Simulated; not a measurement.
## Debugging a calculation of Co₃Sn₂

The input below was meant for crystalline Co₃Sn₂, with PBEsol, plane waves and PAW.

```yaml
crystal:
  lattice:
    - [4.2229921449, 0.0, 0.0]
    - [-2.1114960725, 3.6572184775, 0.0]
    - [0.0, 0.0, 5.066854]
  atoms:
    - { symbol: Co, position: [0.0, 0.0, 3.7817], spin: 1.25 }
    - { symbol: Co, position: [0.0, 0.0, 1.2852], spin: 1.25 }
    - { symbol: Co, position: [2.1115, 1.2191, 0.0], spin: 0.55 }
    - { symbol: Sn, position: [2.1115, 1.2191, 2.5334] }
    - { symbol: Sn, position: [0.0, 2.4381, 0.0] }
basis:
  ecutwfc: 420
kpoints:
  mp_grid: { grid: [6, 6, 4] }
hamiltonian:
  xc: pbesol
scf:
  occupations: { method: gaussian, width: 0.1 }
  max_iter: 89
output:
  forces: true
  stress: true
  eigenvalues: true
  populations: true
magnetization:
  spin_polarized: true
```

Command:

```bash
dft run input.yaml --threads 1 --pin off --max-ram 2560MiB --backend cpu --events-out ev --progress --plain --runs-dir out
```

Output, shortened (HF is the Harris–Foulkes energy, dr2 the density residual in eV):

```text
Symmetry: 1 space group operations
Space group: P1 (ITA 1), of the structure as read, at distance tolerance 4.3e-5 Å
k-points: 76 of 144 (time reversal used)
PAW frozen core: Co, regenerated for the run's functional, and the local potential with it (the file was generated under x = pbe(κ = 0.804, μ = 0.2195), c = pbe(β = 0.0667))
PAW frozen core: Sn, regenerated for the run's functional, and the local potential with it (the file was generated under x = pbe(κ = 0.804, μ = 0.2195), c = pbe(β = 0.0667))
Initial density: superposition of atomic densities
Starting moments: Σ|m| = 3.05 μB on 3 of 5 sites
SCF iter   1: HF=-27006.740241 eV  Δρ=1.77e-1 (↑1.06e-1 ↓1.77e-1) dr2=3.70e1  dr2_m=2.63e0  M=1.054 μB ∫|m|=1.110 μB
spin=Collinear: Kerker preconditioning applied to the charge; magnetization (m = ρ↑ − ρ↓) channel mixes plain (no charge-response kernel on spin).
SCF iter   2: HF=-27028.115408 eV  Δρ=1.15e-1 (↑5.12e-2 ↓1.15e-1) dr2=1.61e1  dr2_m=1.75e0  M=0.877 μB ∫|m|=0.933 μB
SCF iter   3: HF=-27050.493096 eV  Δρ=6.82e-2 (↑5.68e-2 ↓6.82e-2) dr2=1.46e1  dr2_m=8.87e-2  M=0.846 μB ∫|m|=0.906 μB
SCF iter   4: HF=-27049.952858 eV  Δρ=2.32e-2 (↑2.23e-2 ↓2.32e-2) dr2=1.42e0  dr2_m=1.02e-2  M=0.639 μB ∫|m|=0.697 μB
   ...
SCF iter  16: HF=-27051.004416 eV  Δρ=1.81e-5 (↑1.35e-5 ↓1.81e-5) dr2=5.68e-7  dr2_m=4.33e-9  M=0.843 μB ∫|m|=0.914 μB
SCF iter  17: HF=-27051.004416 eV  Δρ=2.79e-6 (↑1.80e-6 ↓2.79e-6) dr2=1.28e-8  dr2_m=4.93e-10  M=0.843 μB ∫|m|=0.914 μB
SCF iter  18: F=-27051.004415 eV  HF=-27051.004416 eV  Δρ=5.75e-6 (↑4.98e-6 ↓5.75e-6) dr2=6.49e-8  dr2_m=3.13e-10  M=0.843 μB ∫|m|=0.914 μB
SCF 1 converged in 18 iterations: F = -27051.004415 eV  dr2 = 6.49e-8
SCF converged after 18 iterations
Magnetization: 0.8434 μB (39.9217 up, 39.0783 down)
Absolute magnetization: 0.9161 μB (∫|ρ↑−ρ↓|, with the PAW one-centre terms)
Per-site moments (μB) at R_I (Å): [(0.2039, 0.5634), (0.2212, 0.6151), (0.1957, 0.5073), (0.0066, 0.6151), (0.0079, 0.5073)]
Free energy (F): -27051.004415 eV
E sigma→0 (E₀):  -27050.992900 eV
Entropy (-TS):   -0.023030 eV (-4.606 meV/atom)
Fermi energy:    14.843054 eV
--- Forces (eV/Å), atoms counted from 1 ---
  atom   1  Co     2.07135281   -86.67897835    17.41535639
  atom   2  Co     0.50930320   -55.71060231   -53.15988690
  atom   3  Co   249.78420551  -170.68946949    36.53623214
  atom   4  Sn     2.09853076    91.14808790    -4.55559196
  atom   5  Sn  -254.46364802   221.93088869     3.76377386
--- Stress (GPa, compression-positive) ---
      484.143459    -424.859770      -5.659013
     -424.859772     596.701619      63.765783
       -5.659015      63.765791     578.965707
  P = ⅓ Tr σ = 553.2703 GPa (5532.703 kbar)
```

Task: The run finished without an error. What is wrong all the same?

Result: The fault is Cartesian positions typed as fractional ones. The positions, taken modulo the cell, no longer form the crystal. The cure is fractional positions.

Mended input, as a difference (which also takes the mesh and iteration limit of the reference run):

```diff
 crystal:
   atoms:
-    - { symbol: Co, position: [0.0, 0.0, 3.7817], spin: 1.25 }
-    - { symbol: Co, position: [0.0, 0.0, 1.2852], spin: 1.25 }
-    - { symbol: Co, position: [2.1115, 1.2191, 0.0], spin: 0.55 }
-    - { symbol: Sn, position: [2.1115, 1.2191, 2.5334] }
-    - { symbol: Sn, position: [0.0, 2.4381, 0.0] }
+    - { symbol: Co, position: [0.0, 0.0, 0.746357], spin: 1.28 }
+    - { symbol: Co, position: [0.0, 0.0, 0.253643], spin: 1.28 }
+    - { symbol: Co, position: [0.66666667, 0.33333333, 0.0], spin: 0.61 }
+    - { symbol: Sn, position: [0.66666667, 0.33333333, 0.5] }
+    - { symbol: Sn, position: [0.33333333, 0.66666667, 0.0] }
 kpoints:
-  mp_grid: { grid: [6, 6, 4] }
+  mp_grid: { grid: [12, 12, 8] }
 scf:
-  max_iter: 89
```

With the mended input the run converges and gives a pressure of -5.88 GPa, a largest force of 0.002 eV/Å, no gap, site moments (μB) Co +1.14 (×2), Co +0.50. The faulty run's energy lay 25.47 eV per atom higher.

The mended run took 2.3 min on 1 thread of Intel(R) Xeon(R) Platinum 8259CL CPU @ 2.50GHz (Skylake/Cascade Lake) (shared host), peak memory 0.78 GiB.